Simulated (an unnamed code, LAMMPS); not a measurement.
# Al2O3 with crystalline order left by the classical run (125 atoms): where an added charge goes

Aim: add and remove one electron in Al2O3 with crystalline order left by the classical run (125 atoms), with atoms held and relaxed, and read trapping energy and localisation.

Calculated with the unnamed code; Kohn-Sham DFT, PBE, PAW (set soft_2), plane waves.

## 1. The starting structure

The cell holds 125 atoms: 50 Al and 75 O. Cell: a = 11.154 Å, b = 11.154 Å, c = 11.154 Å, α = 90.0°, β = 90.0°, γ = 90.0°. 125 atoms (50 Al, 75 O) placed at random at 3.05 g/cm³, melted at 4500 K for 20 ps at fixed volume with the Morse and Coulomb pair potential with partial charges (Pedone, Malavasi, Menziani, Cormack and Segre, J. Phys. Chem. B 110, 11780 (2006)). Quenched from 4500 K to 300 K at 10 K/ps and fixed volume, held 5 ps.

What the set-up can't give: The quench rate of 10 K/ps is many orders above laboratory rates, so the cell is likely richer in defects and strain than a real sample. The network of bonds at the start is that of the classical potential that made the cell, and needn't be the one that DFT or experiment would give. Only the Γ point is sampled, in a cell whose shortest periodic width is 11 Å.

## 2. Single point at the start

A single point comes first, to see the forces before anything moves.

input.yaml

```yaml
crystal:
  lattice:
    - [11.1542, 0.0, 0.0]
    - [0.0, 11.1542, 0.0]
    - [0.0, 0.0, 11.1542]
  atoms:
    - { symbol: Al, position: [0.90453, 0.11243, 0.56234] }
    - { symbol: Al, position: [0.89092, 0.94974, 0.76118] }
    - { symbol: Al, position: [0.84691, 0.80676, 0.50984] }
    - { symbol: Al, position: [0.60082, 0.78846, 0.39686] }
    - { symbol: Al, position: [0.82405, 0.2084, 0.83898] }
    - { symbol: Al, position: [0.19655, 0.44991, 0.08261] }
    - { symbol: Al, position: [0.58274, 0.21025, 0.67716] }
    - { symbol: Al, position: [0.44726, 0.73495, 0.716] }
    - { symbol: Al, position: [0.57567, 0.57391, 0.89138] }
    - { symbol: Al, position: [0.14685, 0.94067, 0.89974] }
    - { symbol: Al, position: [0.19958, 0.39135, 0.79123] }
    - { symbol: Al, position: [0.28525, 0.10174, 0.517] }
    - { symbol: Al, position: [0.94156, 0.63408, 0.69425] }
    - { symbol: Al, position: [0.43495, 0.35632, 0.94731] }
    - { symbol: Al, position: [0.36808, 0.12475, 0.22361] }
    - { symbol: Al, position: [0.62773, 0.9264, 0.63995] }
    - { symbol: Al, position: [0.58164, 0.08995, 0.43702] }
    - { symbol: Al, position: [0.17227, 0.27717, 0.32363] }
    - { symbol: Al, position: [0.94304, 0.59349, 0.15488] }
    - { symbol: Al, position: [0.69372, 0.51728, 0.30196] }
    - { symbol: Al, position: [0.93871, 0.55015, 0.43572] }
    - { symbol: Al, position: [0.20798, 0.58857, 0.30001] }
    - { symbol: Al, position: [0.44259, 0.70244, 0.14042] }
    - { symbol: Al, position: [0.42248, 0.43394, 0.22701] }
    - { symbol: Al, position: [0.72441, 0.77391, 0.83379] }
    - { symbol: Al, position: [0.86931, 0.27735, 0.37038] }
    - { symbol: Al, position: [0.94494, 0.29581, 0.11941] }
    - { symbol: Al, position: [0.42137, 0.29982, 0.45088] }
    - { symbol: Al, position: [0.58435, 0.11433, 0.94945] }
    - { symbol: Al, position: [0.10605, 0.13147, 0.73101] }
    - { symbol: Al, position: [0.67572, 0.70024, 0.09944] }
    - { symbol: Al, position: [0.85395, 0.02497, 0.03186] }
    [... 87 atom lines left out ...]
    - { symbol: O, position: [0.0442, 0.4802, 0.53439] }
    - { symbol: O, position: [0.33528, 0.80582, 0.0765] }
    - { symbol: O, position: [0.62554, 0.95289, 0.36028] }
    - { symbol: O, position: [0.89738, 0.27288, 0.55781] }
    - { symbol: O, position: [0.59243, 0.70192, 0.79692] }
    - { symbol: O, position: [0.07686, 0.92731, 0.74226] }
kpoints:
  mp_grid: { grid: [1, 1, 1] }
hamiltonian:
  xc: pbe
scf:
  occupations: { method: fixed }
output:
  forces: true
```

Launch:

```console
> dft run input.yaml --threads 4 --pin off --max-ram 8192MiB --backend cpu --events-out ev --progress --plain --runs-dir out
```

Numbers of over 12 decimals in the logs are rounded to 6 here.

The log of the run:

```text
[...]
Pseudopotentials: kind: paw
Pseudopotential: Al, paw, valence charge 3, recommended cutoff 420 eV (normal), Al.paw
Pseudopotential: O, paw, valence charge 6, recommended cutoff 420 eV (normal), O.paw
[... 5 lines on functional and potentials left out ...]
Crystal: 125 atoms, lattice volume = 1387.763 Å³
Basis set: ecut = 420 eV, 27201 PW (Γ), exchange–correlation on 150×150×150 points (8 copies of the dense FFT grid, shifted against one another)
Bands: 425, of which v1, the nominal top of the filled ones, is band 300 counted from 1 (299 counted from 0)
Symmetry: 1 space group operations
Space group: P1 (ITA 1), of the structure as read, at distance tolerance 1.1e-4 Å
k-points: 1
[... 5 lines on functional and potentials left out ...]
Initial density: superposition of atomic densities (neutral atoms: chi_scale 0, normalization atom), corrected by the library's trained network
Initial wavefunctions: pseudopotential atomic-orbital guess
[...]
SCF iter   1: F=—  HF=-69599.867084 eV  |F-HF|=—  |Δ(HF+E_count)|=         —  Δρ=2.30e-3  dr2=1.26e-1  ethr=1.77e-3  ⟨swp⟩=5.0  Hψ=1370  notcnv=0  defer=121
preconditioner: auto → Resta (q_TF=auto, 2.372 Å⁻¹)  ε∞=3.5  [insulator: Δε(μ)=3.110 eV  Ē_g=15.578 eV  n_scr=304 (ndim 8)  ℏωp=24.4 eV  f_vac=0.036  ε∞_Penn≈3.5]
SCF iter   2: F=—  HF=-69599.849042 eV  |F-HF|=—  |Δ(HF+E_count)|=   1.80e-2  Δρ=1.26e-3  dr2=3.01e-2  ethr=2.10e-5  ⟨swp⟩=2.0  Hψ=667  notcnv=0  defer=123
SCF iter   3: F=—  HF=-69599.848940 eV  |F-HF|=—  |Δ(HF+E_count)|=   1.02e-4  Δρ=5.62e-4  dr2=7.83e-3  ethr=5.02e-6  ⟨swp⟩=2.0  Hψ=544  notcnv=0  defer=90
automatic band count: iteration 3 solves 392 bands in place of 425: the levels show a gap, and the empty bands left out lie too high to hold charge; the band table lists the bands solved (type scf.n_extra_bands for more)
SCF iter   4: F=—  HF=-69599.848092 eV  |F-HF|=—  |Δ(HF+E_count)|=   8.47e-4  Δρ=1.77e-4  dr2=4.56e-4  ethr=1.30e-6  ⟨swp⟩=2.0  Hψ=541  notcnv=0  defer=90
SCF iter   5: F=—  HF=-69599.848149 eV  |F-HF|=—  |Δ(HF+E_count)|=   5.69e-5  Δρ=1.08e-4  dr2=1.31e-4  ethr=7.60e-8  ⟨swp⟩=2.0  Hψ=564  notcnv=0  defer=90
[...]
SCF iter   9: F=—  HF=-69599.846656 eV  |F-HF|=—  |Δ(HF+E_count)|=   1.20e-7  Δρ=4.16e-6  dr2=1.73e-7  ethr=1.16e-10  ⟨swp⟩=3.0  Hψ=603  notcnv=0  defer=85
SCF iter  10: F=-69599.846656 eV  HF=-69599.846656 eV  |F-HF|=9.09e-9  |Δ(HF+E_count)|=   1.64e-8  Δρ=1.17e-6  dr2=1.40e-8  ethr=1.67e-11  ⟨swp⟩=4.0  Hψ=1185  notcnv=0
SCF 1 converged in 10 iterations: F = -69599.846656 eV  dr2 = 1.40e-8
[...]
SCF converged after 10 iterations
Free energy (F): -69599.846656 eV
Harris-Foulkes:  -69599.846656 eV  (|F-HF|=9.09e-9)
Internal energy: -69599.846656 eV  (E = F + TS)
E sigma→0 (E₀):  -69599.846656 eV
Fermi energy:    5.663799 eV
--- Per-component energies (eV) ---
[...]
Σ components = -69599.846656   (vs F -69599.846656, Δ=0.00e0)
--- Forces (eV/Å), atoms counted from 1 ---
  atom   1  Al     0.13050411    -0.71548233    -0.05105750
  atom   2  Al     1.12523001    -0.98055006     0.06699292
  atom   3  Al     0.45505574     0.91439284     0.11985873
  atom   4  Al     0.63891694     1.42072008    -0.55640646
[...]
atom 125  O      0.17540737     0.78028803    -0.57536935
  max |Σ_I F_I| component: 1.61e-4 eV/Å
```

Run time: 17 s. Hardware: 4 threads of Intel Xeon Platinum 8259CL at 2.50GHz (Skylake/Cascade Lake), shared host; peak memory 1.9 GiB.

The r.m.s. force at the start is 0.93 eV/Å.

## 3. Relaxation

The atoms are relaxed in the fixed cell, aiming at the force tolerance of the input.

input.yaml

```yaml
crystal:
  lattice:
    - [11.1542, 0.0, 0.0]
    - [0.0, 11.1542, 0.0]
    - [0.0, 0.0, 11.1542]
  atoms:
    [... the 125 atom lines of step 2 ...]
kpoints:
  mp_grid: { grid: [1, 1, 1] }
hamiltonian:
  xc: pbe
scf:
  occupations: { method: fixed }
output:
  forces: true
relax:
  f_tol: 0.05
  max_steps: 120
```

The log of the run:

```text
[...]
Crystal: 125 atoms, lattice volume = 1387.763 Å³
Basis set: ecut = 420 eV, 27201 PW (Γ), exchange–correlation on 150×150×150 points (8 copies of the dense FFT grid, shifted against one another)
Bands: 425, of which v1, the nominal top of the filled ones, is band 300 counted from 1 (299 counted from 0)
Symmetry: 1 space group operations
[...]
k-points: 1
[...]
SCF iter   1: F=—  HF=-69599.867083 eV  |F-HF|=—  |Δ(HF+E_count)|=         —  Δρ=2.30e-3  dr2=1.26e-1  ethr=1.77e-3  ⟨swp⟩=5.0  Hψ=1370  notcnv=0  defer=121
[...]
SCF iter   6: F=-69599.846651 eV  HF=-69599.846650 eV  |F-HF|=1.36e-6  |Δ(HF+E_count)|=   7.81e-6  Δρ=2.89e-5  dr2=1.18e-5  ethr=1.04e-8  ⟨swp⟩=2.0  Hψ=1301  notcnv=0
SCF 1 converged in 6 iterations: F = -69599.846651 eV  dr2 = 1.18e-5
[...]
relax step   1: F+E_penalty+E_count = -69599.84665117 eV  Δ(F+E_penalty+E_count) = +0.000e0 eV  max|allowed force component| = 4.443e0 eV/Å  Δτ_max = 0.0000 Å  (6 SCF iters, dr2 threshold 6.25e-5 eV, accepted)
[... from here on, the SCF cycles and remarks between the steps are left out ...]
relax step   2: F+E_penalty+E_count = -69604.21483222 eV  Δ(F+E_penalty+E_count) = -4.368e0 eV  max|allowed force component| = 2.704e0 eV/Å  Δτ_max = 0.1303 Å  (6 SCF iters, dr2 threshold 1.00e-4 eV, accepted)
relax step   3: F+E_penalty+E_count = -69607.25893869 eV  Δ(F+E_penalty+E_count) = -3.044e0 eV  max|allowed force component| = 4.735e-1 eV/Å  Δτ_max = 0.2000 Å  (6 SCF iters, dr2 threshold 1.00e-4 eV, accepted)
relax step   4: F+E_penalty+E_count = -69607.51471532 eV  Δ(F+E_penalty+E_count) = -2.558e-1 eV  max|allowed force component| = 1.155e-1 eV/Å  Δτ_max = 0.2000 Å  (7 SCF iters, dr2 threshold 1.40e-5 eV, accepted)
relax step   5: F+E_penalty+E_count = -69607.54016103 eV  Δ(F+E_penalty+E_count) = -2.545e-2 eV  max|allowed force component| = 9.566e-2 eV/Å  Δτ_max = 0.2000 Å  (9 SCF iters, accepted)
relax step   6: F+E_penalty+E_count = -69607.56719149 eV  Δ(F+E_penalty+E_count) = -2.703e-2 eV  max|allowed force component| = 9.508e-2 eV/Å  Δτ_max = 0.2000 Å  (10 SCF iters, accepted)
relax step   7: F+E_penalty+E_count = -69607.57233268 eV  Δ(F+E_penalty+E_count) = -5.141e-3 eV  max|allowed force component| = 4.080e-2 eV/Å  Δτ_max = 0.0486 Å  (6 SCF iters, dr2 threshold 6.20e-6 eV, accepted)
relax step   8: F+E_penalty+E_count = -69607.57233321 eV  Δ(F+E_penalty+E_count) = -5.326e-7 eV  max|allowed force component| = 4.079e-2 eV/Å  Δτ_max = 0.0000 Å  (4 SCF iters, accepted)
SCF converged after 4 iterations
Free energy (F): -69607.572333 eV
[...]
Internal energy: -69607.572333 eV  (E = F + TS)
E sigma→0 (E₀):  -69607.572333 eV
Fermi energy:    5.290592 eV
[...]
--- Forces (eV/Å), atoms counted from 1 ---
  atom   1  Al    -0.00038367     0.00109912    -0.01081503
  atom   2  Al     0.00462598     0.00028750    -0.00155870
  atom   3  Al     0.00118568     0.00152619    -0.00572692
  atom   4  Al     0.00876670    -0.00156074     0.00204329
  atom   5  Al     0.00579639    -0.00578520    -0.00251679
  atom   6  Al    -0.00007422     0.00341706    -0.00006381
  atom   7  Al     0.00105890     0.01219506     0.00410120
  atom   8  Al     0.00038622     0.00162292     0.00227249
  atom   9  Al     0.04079144     0.01804446    -0.00729154
  atom  10  Al     0.00276728     0.00028993    -0.00158371
  atom  11  Al    -0.00468681    -0.00149206    -0.00108677
  atom  12  Al    -0.00417680    -0.01007044     0.00428173
  atom  13  Al    -0.00588248     0.00290123     0.00300184
  atom  14  Al    -0.00033778     0.00228241    -0.00202080
[...]
atom 124  O     -0.00220616     0.00124545    -0.00473026
  atom 125  O     -0.00023326    -0.00470590    -0.00332929
  max |Σ_I F_I| component: 1.49e-4 eV/Å
--- Relaxed structure (8 steps of the walk, 8 accepted, 0 SCFs on fresh bases) ---
  F+E_penalty+E_count = -69607.57233321 eV   max|allowed force component| = 4.079e-2 eV/Å
  atoms:
    - { symbol: Al, position: [0.899499, 0.108884, 0.562804] }
    - { symbol: Al, position: [0.895520, 0.941461, 0.763628] }
    - { symbol: Al, position: [0.847614, 0.811303, 0.509861] }
    - { symbol: Al, position: [0.599739, 0.795920, 0.388301] }
[...]
- { symbol: O, position: [0.075911, 0.933991, 0.733269] }
```

Wall time 74 s (4 threads); peak memory 1.9 GiB; 4.5 min of CPU time.

The relaxation converged after 8 steps, 7.73 eV below its start, with a largest force component of 0.041 eV/Å.

## 4. Single point at the relaxed geometry

The electronic structure is read at the final geometry, in a run of its own.

input.yaml

```yaml
crystal:
  lattice:
    - [11.1542, 0.0, 0.0]
    - [0.0, 11.1542, 0.0]
    - [0.0, 0.0, 11.1542]
  atoms:
    - { symbol: Al, position: [0.8995, 0.10888, 0.5628] }
    - { symbol: Al, position: [0.89552, 0.94146, 0.76363] }
    - { symbol: Al, position: [0.84761, 0.8113, 0.50986] }
    - { symbol: Al, position: [0.59974, 0.79592, 0.3883] }
    - { symbol: Al, position: [0.81052, 0.21537, 0.84582] }
    - { symbol: Al, position: [0.17272, 0.45067, 0.08639] }
    [... 113 atom lines left out ...]
    - { symbol: O, position: [0.04409, 0.4759, 0.5305] }
    - { symbol: O, position: [0.33807, 0.78825, 0.07472] }
    - { symbol: O, position: [0.61859, 0.95868, 0.35072] }
    - { symbol: O, position: [0.89654, 0.27273, 0.54166] }
    - { symbol: O, position: [0.57963, 0.70587, 0.80142] }
    - { symbol: O, position: [0.07591, 0.93399, 0.73327] }
kpoints:
  mp_grid: { grid: [1, 1, 1] }
hamiltonian:
  xc: pbe
scf:
  occupations: { method: fixed }
output:
  forces: true
  stress: true
  populations: true
  dos:
    method: { smearing: { sigma: 0.1 } }
    de: 0.1
    projected: { site_lists: { Al: [Al], O: [O] } }
  eigenvalues: true
  write_density: true
  write_potential: true
  volumetric_format: npy
  elf: true
```

The log of the run:

```text
[...]
Crystal: 125 atoms, lattice volume = 1387.763 Å³
Basis set: ecut = 420 eV, 27201 PW (Γ), exchange–correlation on 150×150×150 points (8 copies of the dense FFT grid, shifted against one another)
Bands: 425, of which v1, the nominal top of the filled ones, is band 300 counted from 1 (299 counted from 0)
Symmetry: 1 space group operations
[...]
k-points: 1
[...]
SCF iter   1: F=—  HF=-69607.581305 eV  |F-HF|=—  |Δ(HF+E_count)|=         —  Δρ=2.17e-3  dr2=1.06e-1  ethr=1.77e-3  ⟨swp⟩=5.0  Hψ=1519  notcnv=0  defer=121
[...]
SCF iter   9: F=-69607.572332 eV  HF=-69607.572332 eV  |F-HF|=2.68e-8  |Δ(HF+E_count)|=   3.56e-8  Δρ=1.59e-6  dr2=3.20e-8  ethr=1.67e-11  ⟨swp⟩=29.0  Hψ=4288  notcnv=0
SCF 1 converged in 9 iterations: F = -69607.572332 eV  dr2 = 3.20e-8
[...]
SCF converged after 9 iterations
Free energy (F): -69607.572332 eV
[...]
Internal energy: -69607.572332 eV  (E = F + TS)
E sigma→0 (E₀):  -69607.572332 eV
Fermi energy:    5.290735 eV
[...]
--- Forces (eV/Å), atoms counted from 1 ---
  atom   1  Al    -0.00032572     0.00165662    -0.01055835
  atom   2  Al     0.00493931     0.00047340    -0.00216341
  atom   3  Al     0.00162989     0.00237780    -0.00687969
  atom   4  Al     0.00819890    -0.00132093     0.00183500
  atom   5  Al     0.00482175    -0.00507745    -0.00393771
  atom   6  Al    -0.00091914     0.00294764    -0.00036266
  atom   7  Al     0.00226126     0.01109801     0.00390392
  atom   8  Al    -0.00087701     0.00127814     0.00329055
  atom   9  Al     0.03855238     0.01880934    -0.00583891
  atom  10  Al     0.00281188     0.00061971    -0.00188817
  atom  11  Al    -0.00375508    -0.00099965    -0.00125098
  atom  12  Al    -0.00407106    -0.01081582     0.00536266
  atom  13  Al    -0.00559842     0.00223925     0.00143836
  atom  14  Al    -0.00022034     0.00120611    -0.00215419
[...]
atom 124  O     -0.00274937     0.00100507    -0.00539406
  atom 125  O     -0.00034036    -0.00486968    -0.00286038
  max |Σ_I F_I| component: 2.07e-4 eV/Å
--- Stress (GPa, compression-positive) ---
       -7.492076      -0.330653      -0.066813
       -0.330643      -3.830139      -1.164000
       -0.066816      -1.164012      -4.839084
  P = ⅓ Tr σ = -5.3871 GPa (-53.871 kbar)
--- Band table (eV) ---
[...]
--- Löwdin populations: 125 sites ---
  site symbol       q [e]
     0     Al      1.6781
     1     Al      1.7313
     2     Al      1.6903
[...]
124      O      6.7841
  spilling = 0.008184 (of n_electrons = 600.000000)
```

Elapsed: 24 s, on 4 threads; peak memory 2.1 GiB; 89 s of CPU time.

Read from the output:

| Quantity | Value |
| --- | --- |
| free energy | -69607.5723 eV |
| free energy per atom | -556.8606 eV/atom |
| SCF cycles | 9 |
| pressure | -5.387 GPa |
| r.m.s. force component | 0.00562 eV/Å |
| longest force | 0.04329 eV/Å |
| Fermi energy | 5.291 eV |
| gap (highest filled to lowest empty level) | 3.358 eV |
| spilling of the projection | 0.008184 |

Löwdin charges by element and coordination (they lack the spilled electrons, 0.039 e an atom on average):

```csv
element,coordination,atoms,mean charge (e),spread,least,most
Al,all,50,1.33,0.039,1.26,1.40
Al,4,29,1.36,0.0213,1.32,1.40
Al,5,9,1.31,0.0167,1.28,1.35
Al,6,12,1.28,0.0097,1.26,1.30
O,all,75,-0.822,0.0186,-0.878,-0.783
O,2,4,-0.859,0.021,-0.878,-0.825
O,3,59,-0.826,0.0089,-0.849,-0.804
O,4,12,-0.789,0.0049,-0.796,-0.783
```

Density of states as counts of states in windows of 1 eV (from the Fermi level), total and the larger projections:

```csv
from (eV),to (eV),total,O p,Al p,Al s
-10,-8,0.0,0.0,0.0,0.0
-8,-7,0.2,0.2,0.0,0.0
-7,-6,35.9,26.6,2.5,5.9
-6,-5,54.0,40.8,5.8,5.8
-5,-4,62.9,49.9,8.4,2.7
-4,-3,79.8,67.9,8.4,1.6
-3,-2,91.0,82.9,5.4,0.6
-2,-1,84.2,80.0,2.3,0.3
-1,0,40.2,38.6,0.8,0.1
0,1,1.8,1.7,0.0,0.0
1,3,0.0,0.0,0.0,0.0
3,4,2.0,0.0,0.1,1.2
4,5,0.0,0.0,0.0,0.0
```

With fixed occupations the program's Fermi level is the highest filled level; weight inside the gap is the broadening of levels at its edges.

Between -20 and -10 eV lie 150 more states.

The levels nearest the highest filled one (over half full), pooled over k-points and spins:

```csv
level less the highest filled one (eV),occupation
-0.467,2
-0.435,2
-0.360,2
-0.244,2
-0.0968,2
0,2
3.36,0
5.13,0
5.21,0
5.30,0
5.38,0
5.53,0
```

Electrostatic potential energy in the ac plane at fractional y = 0.117, with atoms of Al and O within 0.2 Å of it. With pseudopotentials it is smooth inside the atoms' cores, unlike the true potential.

Values in eV, 13 rows by 16 columns, each cell a mean:
```
 11   5  -5  -3   2   9  10   5  -8  -2  -6 -24 -25   4   6  10
 11 -14 -28   4   8   9  10   5  -7  -4   3   1  -2   4   8  10
  4  -5  -5   8  10   8   7 -14 -31   3   9   9   6   3 -13   1
 -4  -4  -7   0 -10   5   7   5  -1   1   6  10  10   4 -27  -9
  2  -6  -1   0 -19   3   9   8   5  -2  -2  10   9   2  -4   1
-14 -25   6  -3  -6  -3   8  10   8  -4 -11   9   7  -8  -2  -7
  6   5   8  -6  -4  -6 -19 -15  -1  -6  -1   9   9  -3  -5   1
 11  11  10   6   1   5 -11 -10  -6  -6  -6   8  -2 -32  -4  10
 11  11  10   6   9   7   7   8   5   1   5   9   8  -2   8  11
  7   4  -8 -31  -3  -6  -7   2  -2  -1   9  10  10   9   9  10
  1  -8  -2  -1   4  -6  -6   0 -21 -20   9  11  11  10  10   4
-10   2   4   8   3 -16  -1   9   8   8  10  10   9   6  -3 -32
  8   9   5   1  -6 -27   0   9   0  -5   3   6   4   0   2  -2
```
Columns run along a (11.2 Å; values clipped at the 3rd and 97th percentile), rows up along c (11.2 Å). Atoms in or near the plane, at fractional coordinates: Al at (0.90, 0.56), Al at (0.27, 0.51), Al at (0.37, 0.21), Al at (0.57, 0.95), Al at (0.10, 0.73), O at (0.84, 0.41), O at (0.51, 0.80), O at (0.55, 0.20), O at (0.20, 0.25), O at (0.97, 0.10), O at (0.74, 0.95), O at (0.33, 0.06), O at (0.91, 0.75), O at (0.13, 0.88) and more.

ELF in the ac plane at fractional y = 0.117, with atoms of Al and O within 0.2 Å of it. It is the smooth field of the valence electrons, not physical close to the nuclei.

Ten even steps from '0' (0.01) to '9' (0.83), each cell a mean:
```
0136773136764100000189879841111
0599998311110011100189869841000
1798599510000257862147999620000
0499997200002699996102453124541
2258863000003896697200001379996
6100112456412698996200001598689
5100048999841257752100000599799
2221049989961012224542000379984
4798316999841000269997300145532
9999712688510000379999610000005
9989831011135641158998400100017
8999720000389997225774103553104
3565201000698589500010038999621
0000001111599799400010169879840
0000000000268885100110169879830
0000366531012221011110037898510
0002799984100001332100001343100
0015996897100137898520000000000
1115998996000179879840000000112
7512788642100169879840000002578
9841232125885126898620000015998
9951000379898301232100000027975
9720001698489500010002343116999
5100111489998401100047999622577
```
Columns run along a (11.2 Å), rows up along c (11.2 Å). Atoms in or near the plane, at fractional coordinates: Al at (0.90, 0.56), Al at (0.27, 0.51), Al at (0.37, 0.21), Al at (0.57, 0.95), Al at (0.10, 0.73), O at (0.84, 0.41), O at (0.51, 0.80), O at (0.55, 0.20), O at (0.20, 0.25), O at (0.97, 0.10), O at (0.74, 0.95), O at (0.33, 0.06), O at (0.91, 0.75), O at (0.13, 0.88) and more.

The highest filled and lowest empty levels differ by 3.36 eV (at Γ alone); a semilocal functional tends to put such gaps too low. In a disordered cell it changes from sample to sample, and tail or defect levels can set it. Mean Löwdin charges: Al +1.33, O -0.82 e (they miss 0.82 % of the electrons, so they add up to more than the cell's charge). The largest share in the top eV of filled states is O p (97 % of the projected weight), and in the lowest eV of empty states Al s (64 % of the projected weight).

(Part 1 of 4 ends here.)

[Logs are printed without paths, hosts, clocks, repeated set-up lines and the standing remarks that a program may print on its own settings, such as how far it seeks lower states.]

[Hosts, paths, dates, database ids (printed as entryN), source tags and the programs' standing remarks are cut or masked in the printed files.]
